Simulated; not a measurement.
**Metals for narrow interconnects: the product ρλ**

Plane-wave DFT, PBEsol, scalar-relativistic PAW potentials, cutoff 420 eV, no spin-orbit coupling; no spin polarisation. Relaxed crystals; Boltzmann transport at 300 K with one relaxation time τ for all states, on bands interpolated from the mesh shown (Fermi–Dirac smearing 0.15 eV in the self-consistent run).

| metal | k mesh | σ/τ xx, yy, zz (10²⁰ Ω⁻¹ m⁻¹ s⁻¹) | N(E_F) (states eV⁻¹ nm⁻³, both spins) |
| --- | --- | --- | --- |
| NbN (Fm-3m) | 16×16×16 | 20.95, 20.95, 20.95 | 44.4 |
| WC (P-6m2) | 18×18×14 | 2.30, 2.30, 2.14 | 14.6 |
| Ta (Im-3m) | 20×20×20 | 16.82, 16.82, 16.82 | 71.5 |
| ZrS (Fm-3m) | 14×14×14 | 16.90, 16.90, 16.90 | 36.7 |
| Pt (Fm-3m) | 20×20×20 | 16.11, 16.11, 16.11 | 133.1 |

Question: Get the Fermi velocity and ρλ of each, along its best-conducting axis, without knowing τ.

Answer: The trace of σ/τ is e²N(E_F)⟨v²⟩, which gives the root mean square velocity. With ρ = 1/((σ/τ)τ) and λ = vτ the time drops out: ρλ = v/(σ/τ).
| metal | v (10⁵ m/s) | ρλ (10⁻¹⁶ Ω m²) |
| --- | --- | --- |
| Pt (Fm-3m) | 4.76 | 3.0 |
| Ta (Im-3m) | 6.64 | 3.9 |
| NbN (Fm-3m) | 9.40 | 4.5 |
| ZrS (Fm-3m) | 9.28 | 5.5 |
| WC (P-6m2) | 5.37 | 23.3 |

ρλ measures the inverse of the Fermi surface's area in k space (1/(ρλ) = e²S_F/(12π³ħ) for an isotropic metal), not the velocity: slow d electrons on a large surface can match fast s electrons. Copper's value in the literature is about 6.7×10⁻¹⁶ Ω m².

Question: How much resistivity do surfaces and grain boundaries add in a square wire 15 nm wide, with diffuse surfaces, grains as wide as the wire and a reflection coefficient of 0.3?

Answer: In the common approximations to Fuchs–Sondheimer and Mayadas–Shatzkes, Δρ = ρλ [3(1 − p)/(4d) + 3R/(2D(1 − R))], with specularity p = 0, R = 0.3, and width d and grain size D both 15 nm, so Δρ = ρλ × 0.93×10⁸ m⁻¹: Pt (Fm-3m) 2.7 μΩ cm, Ta (Im-3m) 3.7 μΩ cm, NbN (Fm-3m) 4.2 μΩ cm, ZrS (Fm-3m) 5.1 μΩ cm, WC (P-6m2) 21.7 μΩ cm. The rise is smallest in Pt (Fm-3m). The wire's resistivity is this plus the bulk value, which needs phonon and disorder scattering and wasn't computed, so a small ρλ is needed but not enough: a wire metal must also be stable, stay ordered and resist electromigration and oxidation. One τ for all states gives, as a rule, a lower ρλ than one λ would, by some tens of per cent where velocities vary over the Fermi surface, which flatters d metals against copper, and the values hang on the mesh.

Spin-orbit coupling, left out, matters for the members with heavy elements.

Cost: about 17 core-minutes for the runs cited, on AMD EPYC 7R43 (Zen 3), Intel Xeon 6975P-C (Granite Rapids), AMD EPYC 9R45 (Zen 5) and other processors (shared hosts).